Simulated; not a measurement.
**SiO₂: generalised stacking fault**

Theory: DFT PBE+D3(BJ), scalar-relativistic, plane waves, PAW. Cutoff 420 eV, Γ-centred 5×5×2 k-points, Gaussian smearing of 0.05 eV. No spin polarisation. Energies are free energies at this smearing, counted from the undisturbed cell; pressure is positive in compression.

The undisturbed cell (relaxed at this level):

```
Si O
1.0
    -4.91528    0.00000    0.00000
    -2.45764   -4.25676    0.00000
     0.00000    0.00000   10.84417
Si O
6 12
Direct
  0.53388 0.00000 0.97173
  0.53388 0.00000 0.47173
  0.46612 0.53388 0.80507
  0.46612 0.53388 0.30507
  0.00000 0.46612 0.13840
  0.00000 0.46612 0.63840
  0.13616 0.58985 0.74851
  0.13616 0.58985 0.24851
  0.27398 0.13616 0.08185
  0.27398 0.13616 0.58185
  0.58985 0.27398 0.91518
  0.58985 0.27398 0.41518
  0.86384 0.72602 0.02829
  0.86384 0.72602 0.52829
  0.72602 0.41015 0.69495
  0.72602 0.41015 0.19495
  0.41015 0.86384 0.86162
  0.41015 0.86384 0.36162
```

The cut lies on the cell's a–b face, a (0 0 1) plane (indices in the standard cell, whose axes needn't be the Cartesian ones shown) of area 20.92 Å², between layers 0.61 Å apart. Vector c is tilted by f times 1·a − 1·b (length 4.915 Å) with the atoms' Cartesian places fixed: one unrelaxed fault a cell.

Task: Over the sampled range (0.0000 to 0.9000), is the undisturbed cell the lowest point?

Result: Yes, every other sampled point lies higher.

Task: Does the gap on the k-mesh survive along the scan?

Result: It is 5.85 eV at the start and stays between 3.42 and 5.85 eV.

The scan:

```csv
f,γ (mJ/m²)
0.0000,0
0.1000,2254
0.2000,5146
0.3000,4767
0.4000,5297
0.5000,13782
0.9000,6397
```

Cost: 7 runs of about 3.6 core-minutes in all, on Intel Xeon Processor @ 2.70GHz (shared hosts).